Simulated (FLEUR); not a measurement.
The system is LaS.

```
La S
1.0
     0.00000    2.92700    2.92700
     2.92700    0.00000    2.92700
     2.92700    2.92700    0.00000
La S
1 1
Direct
  0.00000 0.00000 0.00000
  0.50000 0.50000 0.50000
```

```yaml
Program: FLEUR MaX-R8.1 (later development tree)
Task: single point
Functional: PBE
Potentials_or_basis: all-electron
Basis: FLAPW
Kmax: 3.9 1/bohr
k_mesh: 8 × 8 × 8
Occupations: fermi-dirac, width 0.05 eV
Spin: no spin polarisation
Gmax: 12.1 1/bohr
Muffin-tin_radii: La 2.66, S 2.13 bohr
lmax: La 11, S 9
Local_orbitals_a_species: La 5, S 4
Max_iterations: 60
Mixing_factor: 0.05
Mixer: Anderson
Mixer_history: 15
Density_convergence: 1e-05 me/bohr^3
```

On this cell: largest force zero by symmetry; band gap on the k mesh none (metal or under the smearing width).

The same run follows on a disturbed copy (atoms moved at random, drawn with an rms of 0.05 Å):

```
La S
1.0
     0.00000    2.92700    2.92700
     2.92700    0.00000    2.92700
     2.92700    2.92700    0.00000
La S
1 1
Direct
  0.99622 0.01299 0.99032
  0.51666 0.49436 0.49167
```

**Question.** What changes?

**Answer.** The energy (extrapolated to zero smearing) moves by +10.8 meV/atom; largest force 0.528 eV/Å; band gap on the k mesh none (metal or under the smearing width).

Forces on the atoms (eV/Å):
```
La  -0.326  0.413  0.034
S    0.326 -0.413 -0.034
```

Cost: of two timed runs behind this (PBE single point; inputs of 2 atoms), the shorter took 41 s of wall time and the longer 18 min, on one thread of Arm Neoverse V2. Launch command: `inpgen -f crystal.txt -profile fastHighL; fleur_MPI`. The hosts were shared, so the times are rough.
